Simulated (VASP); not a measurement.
# CaF2 (P4/mmm) in VASP: notebook, part 2 of 2

VASP 6.6.1. Earlier steps stand in the parts before.

## 3. Single point, PBE0(alpha)

POSCAR reads:

```
CaF2
1.0
    3.7495730000      0.0000000000      0.0000000000
    0.0000000000      3.7495730000      0.0000000000
    0.0000000000      0.0000000000      3.0228940000
Ca F
1 2
Direct
    0.0000000000      0.0000000000      0.5000000000
    0.5000000000      0.0000000000      0.0000000000
    0.0000000000      0.5000000000      0.0000000000
```

INCAR.step1 reads:

```
  ALGO = Normal
  EDIFF = 1E-5
  ENCUT = 520
  GGA = PE
  ISIF = 2
  ISMEAR = -1
  LASPH = True
  LCHARG = False
  LREAL = False
  LWAVE = True
  NELM = 80
  PREC = Accurate
  SIGMA = 0.05
```

INCAR.step2 reads:

```
  AEXX = 0.25
  ALGO = Normal
  EDIFF = 1E-6
  ENCUT = 520
  GGA = PE
  HFRCUT = -1
  ISIF = 2
  ISMEAR = -1
  ISTART = 1
  LASPH = True
  LCHARG = False
  LHFCALC = True
  LREAL = False
  LWAVE = False
  NELM = 80
  PREC = Accurate
  PRECFOCK = Fast
  SIGMA = 0.05
```

KPOINTS reads:

```
k-points
0
Gamma
  4 4 5
```

Potentials or basis: VASP PAW PBE potentials, release 64 (Ca_sv, F).

Run with:

```sh
$ cat potpaw_PBE.64/Ca_sv/POTCAR potpaw_PBE.64/F/POTCAR > POTCAR
$ cp INCAR.step1 INCAR
$ mpirun -np 1 vasp_std > vasp.out
$ cp INCAR.step2 INCAR
$ mpirun -np 1 vasp_std > vasp.out
```

OUTCAR:

```text
AEXX = 0.25
   EDIFF = 1E-6
   ENCUT = 520
   GGA = PE
   ISIF = 2
   ISMEAR = -1
   ISTART = 1
   LASPH = True
   LHFCALC = True
   LREAL = False
   NELM = 80
   PREC = Accurate
   PRECFOCK = Fast

 ion  position               nearest neighbor table
   1  0.000  0.000  0.500-   2 2.41   3 2.41   2 2.41   3 2.41   3 2.41   3 2.41   2 2.41   2 2.41

   2  0.500  0.000  0.000-   1 2.41   1 2.41   1 2.41   1 2.41
   3  0.000  0.500  0.000-   1 2.41   1 2.41   1 2.41   1 2.41

  LATTYP: Found a simple tetragonal cell.
 ALAT       =     3.7495730000
 C/A-ratio  =     0.8061968656

  Lattice vectors:

 A1 = (   3.7495730000,   0.0000000000,   0.0000000000)
 A2 = (   0.0000000000,   3.7495730000,   0.0000000000)
 A3 = (   0.0000000000,   0.0000000000,   3.0228940000)

Analysis of symmetry for initial positions (statically):
=====================================================================
 Subroutine PRICEL returns:
 Original cell was already a primitive cell.

 Routine SETGRP: Setting up the symmetry group for a
 simple tetragonal supercell.

 Subroutine GETGRP returns: Found 16 space group operations
 (whereof 16 operations were pure point group operations)
[... 171 lines left out ...]
 cond. band min:       5.7711504790   @ k =   0.0000   0.0000   0.0000
 fundamental gap:      8.2632892094
 Fermi energy:        -1.2999111347

 k-point     1 :       0.0000    0.0000    0.0000
  band No.  band energies     occupation
      1     -42.0673      2.00000
      2     -24.6054      2.00000
      3     -23.9384      2.00000
      4     -21.5401      2.00000
      5     -21.5401      2.00000
      6     -21.2699      2.00000
[... 319 lines left out ...]
      3     -24.2407      2.00000
      4     -22.0374      2.00000
      5     -21.4686      2.00000
      6     -21.4686      2.00000
[... 8 lines left out ...]
     15       8.9126      0.00000
     16      10.2726      0.00000

------------------------ aborting loop because EDIFF is reached ----------------------------------------

  FORCE on cell =-STRESS in cart. coord.  units (eV):
  Direction    XX          YY          ZZ          XY          YZ          ZX
  --------------------------------------------------------------------------------------
  -------------------------------------------------------------------------------------
  Total       -0.4899402     -0.4899402     -0.5172386      0.0000000     -0.0000000      0.0000000
  in kB      -18.4700099    -18.4700099    -19.4991193      0.0000000     -0.0000000      0.0000000
  external PRESSURE =     -18.8130464 kB  Pullay stress =       0.0000000 kB

 VOLUME and BASIS-vectors are now :
 -----------------------------------------------------------------------------
  energy-cutoff  :      520.00
  volume of cell :       42.50
      direct lattice vectors                 reciprocal lattice vectors
     3.749573000  0.000000000  0.000000000     0.266697035  0.000000000  0.000000000
     0.000000000  3.749573000  0.000000000     0.000000000  0.266697035  0.000000000
     0.000000000  0.000000000  3.022894000     0.000000000  0.000000000  0.330808821

 POSITION                                       TOTAL-FORCE (eV/Angst)
 -----------------------------------------------------------------------------------
      0.00000      0.00000      1.51145         0.000000      0.000000      0.000000
      1.87479      0.00000      0.00000         0.000000      0.000000      0.000000
      0.00000      1.87479      0.00000         0.000000      0.000000      0.000000
 -----------------------------------------------------------------------------------
    total drift:                                0.000001      0.000000     -0.000000

  FREE ENERGIE OF THE ION-ELECTRON SYSTEM (eV)
  ---------------------------------------------------
  free  energy   TOTEN  =       -20.5519210947 eV

  energy  without entropy=      -20.5519210947  energy(sigma->0) =      -20.55192109
```

OUTCAR.step1:

```text
EDIFF = 1E-5
   ENCUT = 520
   GGA = PE
   ISIF = 2
[... 562 lines left out ...]
      0.00000      0.00000      1.51145         0.000000      0.000000      0.000000
      1.87479      0.00000      0.00000         0.000000      0.000000      0.000000
      0.00000      1.87479      0.00000         0.000000      0.000000      0.000000
 -----------------------------------------------------------------------------------
    total drift:                                0.000000      0.000000     -0.000000

  FREE ENERGIE OF THE ION-ELECTRON SYSTEM (eV)
  ---------------------------------------------------
  free  energy   TOTEN  =       -16.6199135026 eV

  energy  without entropy=      -16.6199135025  energy(sigma->0) =      -16.61991350
```

What came out:

```yaml
Free_energy: -20.5519 eV
Pressure: -1.9 GPa
Band_gap_on_the_k_mesh: 8.26 eV, indirect (least direct gap 8.83 eV)
```

Caveat: the PAW data sets were made with another functional, which shifts forces and pressure a little; an odd mesh through Γ misses points on the zone boundary, where band edges often lie.

## 4. Single point, PBE0(alpha)

POSCAR is that of step 3.

INCAR.step1 is that of step 3.

Changes to INCAR.step2 since step 3:

```diff
@@ -1,2 +1,2 @@
-  AEXX = 0.25
+  AEXX = 0.3
   ALGO = Normal
```

KPOINTS is that of step 3.

Run with:

```sh
$ cat potpaw_PBE.64/Ca_sv/POTCAR potpaw_PBE.64/F/POTCAR > POTCAR
$ cp INCAR.step1 INCAR
$ mpirun -np 1 vasp_std > vasp.out
$ cp INCAR.step2 INCAR
$ mpirun -np 1 vasp_std > vasp.out
```

The run converged. Its results:

```yaml
Free_energy: -21.3577 eV
Pressure: -2.3 GPa
Band_gap_on_the_k_mesh: 8.89 eV, indirect (least direct gap 9.46 eV)
```

Stress tensor (GPa, compression positive):
```
-2.21  0.00  0.00
 0.00 -2.21  0.00
 0.00  0.00 -2.34
```

Levels at points of the mesh, in eV from the valence-band top:
```tsv
k point	band 10	band 11	band 12	band 13	band 14	band 15
(0.00, 0.00, 0.00)	-0.99	-0.56	-0.56	8.89	10.03	11.70
(0.50, 0.00, 0.00)	-1.55	-1.45	-1.18	10.27	11.81	12.47
(0.50, 0.50, 0.00)	-1.53	-1.00	-0.08	11.25	11.64	14.35
```

Caveat: the PAW data sets were made with another functional, which shifts forces and pressure a little; an odd mesh through Γ misses points on the zone boundary, where band edges often lie.

## 5. Single point, PBE0(alpha)

POSCAR is that of step 4.

INCAR.step1 is that of step 4.

Changes to INCAR.step2 since step 4:

```diff
@@ -1,2 +1,2 @@
-  AEXX = 0.3
+  AEXX = 0.4
   ALGO = Normal
```

KPOINTS is that of step 4.

Potentials or basis: VASP PAW PBE potentials, release 64 (Ca_sv, F).

Run with:

```sh
$ cat potpaw_PBE.64/Ca_sv/POTCAR potpaw_PBE.64/F/POTCAR > POTCAR
$ cp INCAR.step1 INCAR
$ mpirun -np 1 vasp_std > vasp.out
$ cp INCAR.step2 INCAR
$ mpirun -np 1 vasp_std > vasp.out
```

OUTCAR:

```text
AEXX = 0.4
   EDIFF = 1E-6
   ENCUT = 520
   GGA = PE
   ISIF = 2
   ISMEAR = -1
   ISTART = 1
   LASPH = True
   LHFCALC = True
   LREAL = False
   NELM = 80
   PREC = Accurate
   PRECFOCK = Fast

 ion  position               nearest neighbor table
   1  0.000  0.000  0.500-   2 2.41   3 2.41   2 2.41   3 2.41   3 2.41   3 2.41   2 2.41   2 2.41

   2  0.500  0.000  0.000-   1 2.41   1 2.41   1 2.41   1 2.41
   3  0.000  0.500  0.000-   1 2.41   1 2.41   1 2.41   1 2.41

  LATTYP: Found a simple tetragonal cell.
 ALAT       =     3.7495730000
 C/A-ratio  =     0.8061968656
[... 535 lines left out ...]

  FORCE on cell =-STRESS in cart. coord.  units (eV):
  Direction    XX          YY          ZZ          XY          YZ          ZX
  --------------------------------------------------------------------------------------
  -------------------------------------------------------------------------------------
  Total       -0.7744895     -0.7744895     -0.8311626      0.0000000      0.0000000      0.0000000
  in kB      -29.1970910    -29.1970910    -31.3335805      0.0000000      0.0000000      0.0000000
  external PRESSURE =     -29.9092542 kB  Pullay stress =       0.0000000 kB

 VOLUME and BASIS-vectors are now :
 -----------------------------------------------------------------------------
  energy-cutoff  :      520.00
  volume of cell :       42.50
      direct lattice vectors                 reciprocal lattice vectors
     3.749573000  0.000000000  0.000000000     0.266697035  0.000000000  0.000000000
     0.000000000  3.749573000  0.000000000     0.000000000  0.266697035  0.000000000
     0.000000000  0.000000000  3.022894000     0.000000000  0.000000000  0.330808821

 POSITION                                       TOTAL-FORCE (eV/Angst)
 -----------------------------------------------------------------------------------
      0.00000      0.00000      1.51145         0.000000      0.000000      0.000000
      1.87479      0.00000      0.00000         0.000000      0.000000      0.000000
      0.00000      1.87479      0.00000         0.000000      0.000000      0.000000
 -----------------------------------------------------------------------------------
    total drift:                                0.000000      0.000000     -0.000000

  FREE ENERGIE OF THE ION-ELECTRON SYSTEM (eV)
  ---------------------------------------------------
  free  energy   TOTEN  =       -22.9863348482 eV

  energy  without entropy=      -22.9863348482  energy(sigma->0) =      -22.98633485
```

OUTCAR.step1:

```text
EDIFF = 1E-5
   ENCUT = 520
   GGA = PE
   ISIF = 2
[... 562 lines left out ...]
      0.00000      0.00000      1.51145         0.000000      0.000000      0.000000
      1.87479      0.00000      0.00000         0.000000      0.000000      0.000000
      0.00000      1.87479      0.00000         0.000000      0.000000      0.000000
 -----------------------------------------------------------------------------------
    total drift:                                0.000000      0.000000     -0.000000

  FREE ENERGIE OF THE ION-ELECTRON SYSTEM (eV)
  ---------------------------------------------------
  free  energy   TOTEN  =       -16.6199135026 eV

  energy  without entropy=      -16.6199135025  energy(sigma->0) =      -16.61991350
```

Hardware: 1 thread of Intel Xeon 6975P-C (Granite Rapids), shared host.

What came out:

- Free energy: -22.9863 eV
- Pressure: -3.0 GPa
- Band gap on the k mesh: 10.15 eV, indirect (least direct gap 10.71 eV)

Stress tensor (GPa, compression positive):
```
-2.92  0.00  0.00
 0.00 -2.92  0.00
 0.00  0.00 -3.13
```

Caveat: the PAW data sets were made with another functional, which shifts forces and pressure a little; an odd mesh through Γ misses points on the zone boundary, where band edges often lie.

## 6. Single point, PBE0(alpha)

POSCAR is that of step 5.

INCAR.step1 is that of step 5.

Changes to INCAR.step2 since step 5:

```diff
@@ -1,2 +1,2 @@
-  AEXX = 0.4
+  AEXX = 0.5
   ALGO = Normal
```

KPOINTS is that of step 5.

Potentials or basis: VASP PAW PBE potentials, release 64 (Ca_sv, F).

Run with:

```sh
$ cat potpaw_PBE.64/Ca_sv/POTCAR potpaw_PBE.64/F/POTCAR > POTCAR
$ cp INCAR.step1 INCAR
$ mpirun -np 1 vasp_std > vasp.out
$ cp INCAR.step2 INCAR
$ mpirun -np 1 vasp_std > vasp.out
```

The run converged. Its results:

- Free energy: -24.6363 eV
- Pressure: -3.7 GPa
- Band gap on the k mesh: 11.42 eV, indirect (least direct gap 11.97 eV)

Stress tensor (GPa, compression positive):
```
-3.64  0.00  0.00
 0.00 -3.64  0.00
 0.00  0.00 -3.93
```

Levels at points of the mesh, in eV from the valence-band top:
| k point | band 8 | band 9 | band 10 | band 11 | band 12 | band 13 | band 14 | band 15 | band 16 |
| --- | --- | --- | --- | --- | --- | --- | --- | --- | --- |
| (0.00, 0.00, 0.00) | -2.43 | -1.37 | -0.95 | -0.55 | -0.55 | 11.42 | 12.50 | 14.50 | 15.40 |
| (0.50, 0.00, 0.00) | -1.74 | -1.65 | -1.51 | -1.49 | -1.15 | 12.98 | 14.51 | 15.13 | 15.32 |
| (0.50, 0.50, 0.00) | -3.19 | -1.49 | -1.49 | -0.94 | -0.08 | 14.06 | 14.28 | 17.43 | 17.63 |

Caveat: the PAW data sets were made with another functional, which shifts forces and pressure a little; an odd mesh through Γ misses points on the zone boundary, where band edges often lie.

## 7. Overview

| share of exact exchange | gap on the mesh (eV) | pressure (GPa) |
| --- | --- | --- |
| 0.2 | 7.64 | -1.5 |
| 0.25 | 8.26 | -1.9 |
| 0.3 | 8.89 | -2.3 |
| 0.4 | 10.15 | -3.0 |
| 0.5 | 11.42 | -3.7 |

Alike in all rows: task single point; level PBE0(alpha); potentials or basis VASP PAW PBE potentials, release 64 (Ca_sv, F); no spin polarisation; cell as given; k mesh 4 × 4 × 5; cutoff (eV) 520; smearing fermi-dirac 0.05 eV.

On the cell as given the gap runs from 7.64 eV (PBE0(alpha)) to 11.42 eV (PBE0(alpha)).

Caveats: the PAW data sets were made with another functional, which shifts forces and pressure a little; an odd mesh through Γ misses points on the zone boundary, where band edges often lie.

Absolute energies hang on the potentials; compare differences alone.
